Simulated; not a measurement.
## Settings compared: HfSiSe

The command:

```bash
dft run input.yaml --threads 1 --pin off --max-ram 2560MiB --backend cpu --events-out ev --progress --plain --runs-dir out
```

The input file (plane waves):

```yaml
crystal:
  lattice:
    - [3.600401, 0.0, 0.0]
    - [0.0, 3.600401, 0.0]
    - [0.0, 0.0, 8.252158]
  atoms:
    - { symbol: Hf, position: [0.0, 0.5, 0.259] }
    - { symbol: Hf, position: [0.5, 0.0, 0.741] }
    - { symbol: Si, position: [0.0, 0.0, 0.0] }
    - { symbol: Si, position: [0.5, 0.5, 0.0] }
    - { symbol: Se, position: [0.0, 0.5, 0.615] }
    - { symbol: Se, position: [0.5, 0.0, 0.385] }
  symmetry: { tolerance: 0.0003 }
kpoints:
  mp_grid: { grid: [5, 5, 2], shift: [0, 0, 0] }
magnetization:
  spin_polarized: false
scf:
  occupations: { method: fermi_dirac }
hamiltonian:
  pseudopotentials: { kind: paw }
  xc: pbe
basis:
  ecutwfc: 420
output:
  forces: true
  stress: true
  eigenvalues: true
  write_density: true
  write_potential: true
  elf: true
  volumetric_format: npy
relax:
  max_steps: 40
  cell: {}
```

Origin of the cell: a database entry, scaled a little.

The smearing width isn't typed, so it takes its default of 0.1 eV.

Output of this run (shortened):

```
Pseudopotentials: kind: paw
Pseudopotential: Hf, paw, valence charge 26, recommended cutoff 420 eV (normal), Hf.paw
Pseudopotential: Si, paw, valence charge 4, recommended cutoff 420 eV (normal), Si.paw
Pseudopotential: Se, paw, valence charge 16, recommended cutoff 420 eV (normal), Se.paw
Functional definition: PBE
  exchange = pbe_x(kappa = kappa, mu = beta*pi^2/3)
  correlation = pbe_c(beta = beta)
Crystal: 6 atoms, lattice volume = 106.972 Å³
Basis set: ecut = 420 eV, 2099 PW (Γ), exchange–correlation on 50×50×120 points (8 copies of the dense FFT grid, shifted against one another)
Bands: 56, of which v1, the nominal top of the filled ones, is band 46 counted from 1 (45 counted from 0)
Symmetry: 16 space group operations
Space group: P4/nmm (ITA 129), of the structure as read, at distance tolerance 1.4e-3 Å
[… 7 lines left out …]
Initial density: superposition of atomic densities (neutral atoms: chi_scale 0, normalization atom), corrected by the library's trained network
Functional: x = pbe(κ = 0.804, μ = 0.219515), c = pbe(β = 0.066725)
SCF iter   1: F=—  HF=-43658.345398 eV  Δρ=4.04e-3  dr2=4.71e-2  defer=1
SCF iter   2: F=—  HF=-43658.344131 eV  Δρ=2.22e-3  dr2=1.63e-2  defer=1
SCF iter   3: F=—  HF=-43658.344393 eV  Δρ=6.31e-4  dr2=2.19e-3  defer=1
SCF iter   4: F=—  HF=-43658.343649 eV  Δρ=3.85e-4  dr2=1.06e-3  defer=1
SCF iter   5: F=—  HF=-43658.343483 eV  Δρ=1.55e-4  dr2=5.68e-5  defer=1
SCF iter   6: F=—  HF=-43658.343470 eV  Δρ=6.49e-5  dr2=9.03e-6  defer=1
SCF iter   7: F=—  HF=-43658.343469 eV  Δρ=3.01e-5  dr2=4.32e-6  defer=1
SCF iter   8: F=—  HF=-43658.343468 eV  Δρ=9.93e-6  dr2=1.28e-7  defer=1
SCF iter   9: F=-43658.343468 eV  HF=-43658.343468 eV  Δρ=3.42e-6  dr2=1.67e-8
relax step   1: F+E_penalty+E_count = -43658.343468 eV  Δ(F+E_penalty+E_count) = +0.000e0 eV  max|allowed force component| = 3.879e-1 eV/Å  Δτ_max = 0.0000 Å  P = +2.300 GPa  Ω = 106.972 Å³ […]
relax step   2: F+E_penalty+E_count = -43658.303346 eV  Δ(F+E_penalty+E_count) = +4.012e-2 eV  max|allowed force component| = 4.445e-1 eV/Å  Δτ_max = 0.1750 Å  P = -1.016 GPa  Ω = 113.012 Å³ […]
relax step   3: F+E_penalty+E_count = -43658.396187 eV  Δ(F+E_penalty+E_count) = -5.272e-2 eV  max|allowed force component| = 4.334e-2 eV/Å  Δτ_max = 0.0583 Å  P = -0.374 GPa  Ω = 110.226 Å³ […]
relax step   4: F+E_penalty+E_count = -43658.397708 eV  Δ(F+E_penalty+E_count) = -1.521e-3 eV  max|allowed force component| = 1.586e-2 eV/Å  Δτ_max = 0.0040 Å  P = -0.238 GPa  Ω = 110.147 Å³ […]
relax step   5: F+E_penalty+E_count = -43658.399850 eV  Δ(F+E_penalty+E_count) = -2.142e-3 eV  max|allowed force component| = 5.588e-2 eV/Å  Δτ_max = 0.0085 Å  P = +0.032 GPa  Ω = 110.114 Å³ […]
[… 10 lines left out …]
relax step  16: F+E_penalty+E_count = -43658.476743 eV  Δ(F+E_penalty+E_count) = -2.350e-3 eV  max|allowed force component| = 2.946e-3 eV/Å  Δτ_max = 0.0267 Å  P = +0.049 GPa  Ω = 120.269 Å³ […]
relax step  17: F+E_penalty+E_count = -43658.477602 eV  Δ(F+E_penalty+E_count) = -8.587e-4 eV  max|allowed force component| = 1.863e-2 eV/Å  Δτ_max = 0.0320 Å  P = +0.082 GPa  Ω = 121.669 Å³ […]
relax step  18: F+E_penalty+E_count = -43658.477595 eV  Δ(F+E_penalty+E_count) = +6.416e-6 eV  max|allowed force component| = 7.242e-3 eV/Å  Δτ_max = 0.0045 Å  P = -0.031 GPa  Ω = 121.981 Å³ […]
relax step  19: F+E_penalty+E_count = -43658.477603 eV  Δ(F+E_penalty+E_count) = -8.050e-6 eV  max|allowed force component| = 4.351e-4 eV/Å  Δτ_max = 0.0014 Å  P = +0.000 GPa  Ω = 121.998 Å³ […]
relax step  20: F+E_penalty+E_count = -43658.478126 eV  Δ(F+E_penalty+E_count) = -5.226e-4 eV  max|allowed force component| = 6.394e-4 eV/Å  Δτ_max = 0.0000 Å  P = -0.002 GPa  Ω = 121.998 Å³  stress off target by 5.57e-3 GPa […]
SCF 20 converged in 7 iterations: F = -43658.478126 eV  dr2 = 3.51e-11
basis re-selected at this cell: Δ(F+E_penalty+E_count) = -5.226e-4 eV, ΔP = -0.003 GPa vs the last step (what re-selecting the basis moved, of the pressure what is left beyond the Pulay corre […]
SCF converged after 7 iterations
Free energy (F): -43658.478126 eV
Harris-Foulkes:  -43658.478126 eV  (|F-HF|=0.00e0)
Internal energy: -43658.443978 eV  (E = F + TS)
E sigma→0 (E₀):  -43658.461052 eV
Entropy (-TS):   -0.034148 eV (-5.691 meV/atom)
Fermi energy:    13.285604 eV
--- Per-component energies (eV) ---
  E_band       = -856.541015
  E_kinetic    = 1166.755816
  E_local      = -18243.098584  (includes V_loc(G=0)·N_el)
  E_nonlocal   = -3629.752768
  E_hartree    = 8694.725891
  E_xc         = -921.279683
  E_vxc        = -825.870169  (∫ρ·V_xc dr)
  E_paw        = -18700.325741  (= ΣΔE_a)
  E_vpaw       = 3285.974173  (= ΣTr[D̂ρ^β])
  E_aug_tail   = -0.001115  (compensation charges beyond the density's cutoff)
  E_ewald      = -12025.467794
  E_smearing   = -0.034148  (= −TS)
  Σ components = -43658.478126   (vs F -43658.478126, Δ=0.00e0)
--- Forces (eV/Å), atoms counted from 1 ---
  atom   1  Hf     0.000000     0.000000    -0.000639
  atom   2  Hf     0.000000     0.000000     0.000639
  atom   3  Si     0.000000     0.000000    -0.000000
  atom   4  Si     0.000000     0.000000     0.000000
  atom   5  Se     0.000000     0.000000    -0.000264
  atom   6  Se     0.000000     0.000000     0.000264
  max |Σ_I F_I| component: 0.00e0 eV/Å
--- Stress (GPa, compression-positive) ---
       -0.005571       0.000000       0.000000
        0.000000      -0.005571       0.000000
        0.000000       0.000000       0.003973
  P = ⅓ Tr σ = -0.0024 GPa (-0.024 kbar)
--- Relaxed structure (18 steps of the walk, 16 accepted, 2 SCFs on fresh bases) ---
  F+E_penalty+E_count = -43658.478126 eV   max|allowed force component| = 6.394e-4 eV/Å   (the final SCF, on the basis selected at the relaxed cell)
  cell:  # Å, volume = 121.9975 Å³
    - [3.524391, 0.0, 0.0]
    - [0.0, 3.524391, 0.0]
    - [0.0, 0.0, 9.821613]
  atoms:
    - { symbol: Hf, position: [0.0, 0.5, 0.218000] }
    - { symbol: Hf, position: [0.5, 0.0, 0.782000] }
    - { symbol: Si, position: [0.0, 0.0, -2.452e-19] }
    - { symbol: Si, position: [0.5, 0.5, -2.452e-19] }
    - { symbol: Se, position: [0.0, 0.5, 0.660788] }
    - { symbol: Se, position: [0.5, 0.0, 0.339212] }
```

The same input was run again with these changes:

1. `hamiltonian.hubbard` default → { sites: [{ species: Hf, l: d, u_eff: 1.0 }], double_counting: fll }; `hamiltonian.dispersion` default → d4; `basis.xc_grid` default → 4
2. `scf.n_extra_bands` default → 16
3. `basis.ecutrho_ratio` default → 8
4. `scf.n_extra_bands` default → 0; `scf.occupations` { method: fermi_dirac } → { method: fermi_dirac, width: 0.3 }; `scf.max_iter` default → 60

```csv
run,end,SCF iterations,volume (Å³/atom),max force component (eV/Å),gap on mesh (eV),moment (μB),ΔE(σ→0) (meV/atom)
base,converged,152,20.33,0.001,none,–,0
1,converged,58,17.98,0.005,none,–,–
2,converged,151,20.33,0.000,none,–,0.00
3,converged,151,20.33,0.001,none,–,0.00
4,input refused,0,–,–,–,–,–
```

Energies are compared only where functional, datasets, charge and starting cell are the same.

Caveats of the base run: no dispersion correction, so spacings can come out too large where layers or molecules are weakly bound; no moments, though an odd count or open d shells may carry them; no spin-orbit coupling, though heavy elements are present; the k mesh is coarse if the cell is a metal; the relaxation held the start's symmetry, so the end may be a saddle point.

The base run ran for 2.1 min on 1 thread of Arm Neoverse V2, on a shared host, peak memory 0.49 GiB, from the program's own first density.
